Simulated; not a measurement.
Runs of the program on ZrPRu. It takes space group P-62m (No. 189, hexagonal). Conventional cell: a = 6.454 Å, b = 6.454 Å, c = 3.801 Å, α = 90.00°, β = 90.00°, γ = 120.00°. Ru (site symmetry m2m) is surrounded by 4 P at 2.47 to 2.49 Å and 2 Ru at 2.73 Å. Zr (site symmetry m2m) is surrounded by 5 P at 2.68 to 2.72 Å and 6 Ru at 2.90 to 3.01 Å. P (site symmetry -62m) has 6 Ru at 2.47 Å and 3 Zr at 2.68 Å as nearest neighbours. P (site symmetry -6) has 3 Ru at 2.49 Å and 6 Zr at 2.72 Å as nearest neighbours. The cell is a database's computed one.

```tsv
level	U	hubbard projectors	double counting	gap on the mesh (eV)	pressure (GPa)	relaxed volume (Å³/atom)	largest force (eV/Å)
PBEsol+U	Ru d U = 8 eV, Zr d U = 8 eV	ortho-atomic (the default)	fll (the default)	none	0.0	15.75	-
PBEsol	-	-	-	none	0.0	14.91	0.01
PBEsol+U	Ru d U = 1 eV, Zr d U = 1 eV	ortho-atomic (the default)	fll (the default)	none	0.0	14.96	-
PBEsol+U	Ru d U = 2 eV, Zr d U = 2 eV	ortho-atomic (the default)	fll (the default)	none	0.0	(a)	0.01
PBEsol+U	Ru d U = 3 eV, Zr d U = 3 eV	ortho-atomic (the default)	fll (the default)	none	0.0	15.08	-
PBEsol+U	Ru d U = 5 eV, Zr d U = 5 eV	ortho-atomic (the default)	fll (the default)	none	0.0	(b)	-
PBEsol+U	Ru d U = 4 eV, Zr d U = 4 eV	ortho-atomic (the default)	fll (the default)	none	0.0	15.16	0.01
PBEsol+U	Ru d U = 6 eV, Zr d U = 6 eV	ortho-atomic (the default)	fll (the default)	none	0.0	15.38	-
```

Alike in all rows: task relaxation of cell and atoms; potentials or basis built-in PAW; no spin polarisation; cell relaxed; k mesh 5 × 5 × 7; cutoff (eV) 420; smearing fermi-dirac 0.05 eV.

Q: Estimate the missing entries.

A: (a) 15.02; (b) 15.26.

Caveats: the plane-wave basis is chosen anew once the cell has moved, so the energies of steps on either side of that aren't comparable; the PAW data sets come from PBE, with cores solved anew for the run's functional, which leaves a small shift of forces and pressure; U without spin polarisation on a metal has little footing (some runs); the U is typed as a test and isn't derived for this compound (some runs).

A k mesh can miss the band edges, and the runs leave out spin-orbit coupling on Ru, Zr.

A gap of «none» marks a metal or a gap under the smearing width.

Wall time of the runs with 9 atoms in the input: PBEsol cell relaxation, 25 s; PBEsol+U cell relaxation (7 runs), 24 to 49 s each. They ran on 4 threads of Arm Neoverse V2. Launch command: `dft run input.yaml --threads 4 --pin off --max-ram 11264MiB --backend cpu --events-out ev --progress --plain --runs-dir out`. The times give a sense of scale, and aren't a controlled comparison. The hosts were shared, and the program was a development build.
